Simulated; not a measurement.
All cells below were computed with r2SCAN (plane-wave PAW, no spin polarisation, atoms fixed as given).

Task: Rank them by the largest force on an atom, smallest first.
A.
TlSbS2 (500 eV, 8×8×3 mesh on the cell that ran, as a rule the primitive one, fermi-dirac 0.1 eV)
```
S Sb Tl
1.0
     4.05250    0.00000    0.00000
     0.00000    4.36274    0.00000
     0.00000    0.00000   11.63398
S Sb Tl
4 2 2
Direct
  0.00000 0.50000 0.27200
  0.50000 0.50000 0.77200
  0.00000 0.50000 0.72800
  0.50000 0.50000 0.22800
  0.00000 0.00000 0.00000
  0.50000 0.00000 0.50000
  0.50000 0.50000 0.00000
  0.00000 0.50000 0.50000
```
B.
BaThO3 (500 eV, 6×6×6 mesh on the cell that ran, as a rule the primitive one, fermi-dirac 0.0788 eV)
```
Ba Th O
1.0
     4.45153    0.00000    0.00000
     0.00000    4.45153    0.00000
     0.00000    0.00000    4.45153
Ba Th O
1 1 3
Direct
  0.00000 0.00000 0.00000
  0.50000 0.50000 0.50000
  0.50000 0.50000 0.00000
  0.00000 0.50000 0.50000
  0.50000 0.00000 0.50000
```
C.
KCl (500 eV, 5×5×5 mesh on the cell that ran, as a rule the primitive one, fermi-dirac 0.0634 eV)
```
K Cl
1.0
    -0.00555    3.11248    3.15088
     3.10609    0.02754    3.11779
     3.09885    3.07214    0.03478
K Cl
1 1
Cartesian
  0.1533 2.9347 3.0746
  2.9510 3.0765 3.0606
```

Result: B (0.00 eV/Å), A (0.47 eV/Å), C (0.72 eV/Å).

Origins: BaThO3, a database entry at a rescaled volume; KCl, a known structure type with other elements, at an estimated volume; TlSbS2, a known structure type with other elements, at an estimated volume. Caveats for one or more cells: atoms or cell far from equilibrium; many states at the Fermi level without spin polarisation, so a magnetic state may lie lower.

Cost: 3 timed runs behind this (inputs of 2 to 8 atoms) took 23 s to 2.1 min of wall time each, on one thread (processor not recorded). The program was a development build.
